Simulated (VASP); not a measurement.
Here is a VASP 6.6.1 calculation.

The input INCAR:

```
PREC = Accurate
ENCUT = 520
EDIFF = 1E-6
ISMEAR = -1
SIGMA = 0.1
LREAL = False
LASPH = True
NELM = 100
ALGO = Normal
ISIF = 2
LWAVE = False
LCHARG = True
GGA = PE
LELF = True
LVHAR = True
NBANDS = 11
```

Contents of KPOINTS:

```
Automatic mesh
0
Gamma
  12 12 12
```

The input POSCAR:

```
BeS
1.0
    0.0000000000      2.4250000000      2.4250000000
    2.4250000000      0.0000000000      2.4250000000
    2.4250000000      2.4250000000      0.0000000000
S Be
1 1
Direct
    0.7500000000      0.7500000000      0.7500000000
    0.0020618557      0.0020618557     -0.0020618557
```

Potentials or basis: VASP PAW PBE potentials, release 64 (S, Be).

Command:

```bash
$ cat potpaw_PBE.64/S/POTCAR potpaw_PBE.64/Be/POTCAR > POTCAR
$ mpirun -np 1 vasp_std > vasp.out
```

(1) Estimate the pressure.

(2) Predict the largest force.

(3) What does it give for the band gap on the k mesh?

## Answers

(1) 1.6 GPa.

(2) 0.084 eV/Å.

(3) 3.08 eV, indirect (least direct gap 5.62 eV).

Cost: the PBE single point behind this (2 atoms in its input) took 1.9 min of wall time on one MPI rank of AMD EPYC 7R43 (Zen 3). The host was shared, so the time is rough.
